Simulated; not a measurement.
**Calculated K-41 nuclear quadrupole resonance for K₂CaC₂O₆**

Cell: a computed structure from the Materials Project (it need not be an observed phase), its atoms then relaxed with PBE in this cell.

```cif
data_K2CaC2O6
_symmetry_space_group_name_H-M 'R-3m:H'
_symmetry_Int_Tables_number 166
_cell_length_a 5.3911
_cell_length_b 5.3911
_cell_length_c 17.9067
_cell_angle_alpha 90.000
_cell_angle_beta 90.000
_cell_angle_gamma 120.000
loop_
_atom_site_label
_atom_site_type_symbol
_atom_site_symmetry_multiplicity
_atom_site_Wyckoff_symbol
_atom_site_fract_x
_atom_site_fract_y
_atom_site_fract_z
K K 6 c 0.0000 0.0000 0.7899
Ca Ca 3 a 0.0000 0.0000 0.0000
C C 6 c 0.0000 0.0000 0.4123
O O 18 h 0.1387 0.8613 0.5871
```

One atom of each set is listed; the run and its k-mesh use a cell of 11 atoms with edges of 6.73, 6.73, 6.73 Å.

Method: Kohn–Sham DFT, PBE, plane waves and PAW, scalar-relativistic, 420 eV cutoff, Γ-centred 5×5×5 k-points, Fermi–Dirac smearing 0.02 eV.

K-41: I = 3/2, Q = 73.40 mb (year-2017 value). Static lattice, zero field.

Q: Predict the zero-field K-41 lines of each site.

A: For I = 3/2 there is one line, ν = (|C_Q|/2)(1 + η²/3)^½.

```
site  atoms  V_zz (10²¹ V/m²)  C_Q (MHz)     η  line frequencies (MHz)
   K      2              2.31       4.11  0.00                    2.05
```

Q: And for 39K (I = 3/2, Q = 60.30 mb) on K?

A: C_Q scales with Q to 3.37 MHz, with lines at 1.69 MHz.

An axis of threefold or higher order runs through K, so V_zz lies along it and η is zero.

The relaxation (4 steps) took 32 s of wall time (32 s of CPU time) and 0.5 GiB at its peak, on 1 thread of Arm Neoverse V1 (aarch64; 8 cores open to the job, memory cap 2.5 GiB, no GPU), a shared host with a load of 0.2 a core.
